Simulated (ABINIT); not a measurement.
The system is AlAs.

```xyz
2
Lattice="0.0000 2.8304 2.8304 2.8304 0.0000 2.8304 2.8304 2.8304 0.0000" Properties=species:S:1:pos:R:3 pbc="T T T"
As    4.2456    4.2456    4.2456
Al    0.0000    0.0000    0.0000
```

Base run:

| Quantity | Value |
| --- | --- |
| Program | ABINIT 10.8.3 (patched build) |
| Functional | PBE |
| Potentials or basis | SG15 NC PBE v1.2 |
| Cutoff | 816 eV |
| k mesh | 6 × 6 × 6 |
| Occupations | fixed |
| Spin | no spin polarisation |

Its results: band gap on the k mesh 1.42 eV, indirect (least direct gap 2.03 eV).

The run is repeated on the same cell with these changes: functional from PBE to HSE06. What comes out?

Band gap on the k mesh 2.05 eV, indirect (least direct gap 2.78 eV).

HSE06 gives the wider gap, since exact exchange removes part of the self-interaction.

Caveats: Libxc's HSE differs a little from that of other programs (some runs).

A k mesh can miss the band edges.

Wall time of the runs with 2 atoms in the input: PBE single point, 3.6 s; HSE06 single point, 33 min. They ran on 8 MPI ranks of Intel Xeon 6975P-C (Granite Rapids). Each time covers all that its run computed. The hosts were shared with other jobs.
